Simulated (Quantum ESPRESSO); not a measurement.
Crystal: InAs.

```
CELL_PARAMETERS angstrom
0.00000 3.01800 3.01800
3.01800 0.00000 3.01800
3.01800 3.01800 0.00000
ATOMIC_POSITIONS crystal
In 0.00000 0.00000 0.00000
As 0.75000 0.75000 0.75000
```

Base run:

* Program: Quantum ESPRESSO 7.5
* Functional: PBE0
* Potentials or basis: SG15 PBE 1.2
* Cutoff: 952 eV
* Density cutoff: 3810 eV
* k mesh: 5 × 5 × 5
* Occupations: fermi-dirac, width 0.05 eV
* Spin: no spin polarisation

Its results: band gap on the k mesh 0.84 eV, direct.

**Question.** The run is repeated on the same cell with these changes: functional from PBE0 to PBE; q mesh for exact exchange from 5 × 5 × 5 to none. What comes out?

**Answer.** Band gap on the k mesh none (metal or under the smearing width).

Caveats: some runs use coarse meshes; spin-orbit coupling is left out, which moves the levels of the heavy elements (some runs); this crystal is a semiconductor, whose small gap the functional closes, so the metal is an error of the method (some runs).

Wall times with 2 atoms in the input: PBE single point, 5.5 s; PBE0 single point, 5 min. They ran on 2 MPI ranks of Arm Neoverse V2. Launch command: `OMP_NUM_THREADS=1 mpirun -n 2 pw.x -nk 2 -in pw.in > pw.out`. The times give a sense of scale, and aren't a controlled comparison. The hosts were shared, so the times are rough.
